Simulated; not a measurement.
Ga2AsP:

```
CELL_PARAMETERS angstrom
1.96511 1.13456 6.41726
-1.96511 1.13456 6.41726
0.00000 -2.26911 6.41726
ATOMIC_POSITIONS crystal
As 0.87507 0.87507 0.87507
Ga 0.49751 0.49751 0.49751
Ga 0.00244 0.00244 0.00244
P 0.37498 0.37498 0.37498
```

The cell comes from a database or a generator and needn't be the stable form of this composition.

Base run:

| Quantity | Value |
| --- | --- |
| Program | unnamed code |
| Functional | LDA |
| Potentials or basis | built-in PAW |
| Cutoff | 420 eV (not typed: the program's choice for these potentials) |
| k mesh | 8 × 8 × 8 |
| Occupations | fermi-dirac, width 0.05 eV |
| Spin | no spin polarisation |

Its results: band gap on the k mesh 0.80 eV, direct; pressure -2.5 GPa; largest force 0.009 eV/Å.

Task: The run is repeated on the same cell with these changes: functional from LDA to r2SCAN; cutoff from 420 eV (not typed: the program's choice for these potentials) to 500 eV (not typed: the program's choice for these potentials). What comes out?

Result: Band gap on the k mesh 1.46 eV, direct; pressure 0.0 GPa; largest force 0.016 eV/Å.

r2SCAN gives the wider gap, since meta-GGAs in the generalised Kohn-Sham scheme recover part of the derivative discontinuity.

Caveats: the PAW data sets come from PBE, with cores solved anew for the run's functional, which leaves a small shift of forces and pressure.

Wall-clock times with 4 atoms in the input: r2SCAN band structure, 27 s on 2 threads of Intel Xeon Platinum 8375C (Ice Lake); LDA band structure, 28 s on one thread of Intel Xeon at 2.3 GHz. The times give a sense of scale, and aren't a controlled comparison. The hosts were shared, and the program was a development build.
